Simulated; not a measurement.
**Choice of functional: YbS**

```yaml
crystal:
  lattice:
    - [0.00000, 2.83190, 2.83190]
    - [2.83190, 0.00000, 2.83190]
    - [2.83190, 2.83190, 0.00000]
  atoms:
    - { symbol: Yb, position: [0.50000, 0.50000, 0.50000] }
    - { symbol: S, position: [0.00000, 0.00000, 0.00000] }
```

Atoms are numbered in the order listed.

Structure from Materials Project entry mp-1820 (possibly hypothetical), not relaxed further.

Where the f shell is localised, expect the real compound to differ from this run without U.

No spin–orbit coupling, which matters for the heavy atoms here.

One fixed cell is solved with several functionals by LAPW (all electrons), scalar-relativistically. A positive pressure means that the functional wants a larger cell.

Settings: a Γ-centred 9×9×9 k mesh, Fermi–Dirac smearing of 0.02 eV, basis error target 0.25 meV/atom, no spin polarisation.

(1) Order the settings by the pressure that they give at this fixed cell, lowest first.
A. r²SCAN
B. PBEsol
C. PBE
D. LDA

Answers

(1) D (-8.39 GPa), B (-5.98 GPa), A (-3.32 GPa), C (-2.39 GPa).

Timing: 4 timed runs behind this (inputs of 2 atoms) needed 19 to 24 s of wall time each, on one thread (processor not recorded). The program was a development build.
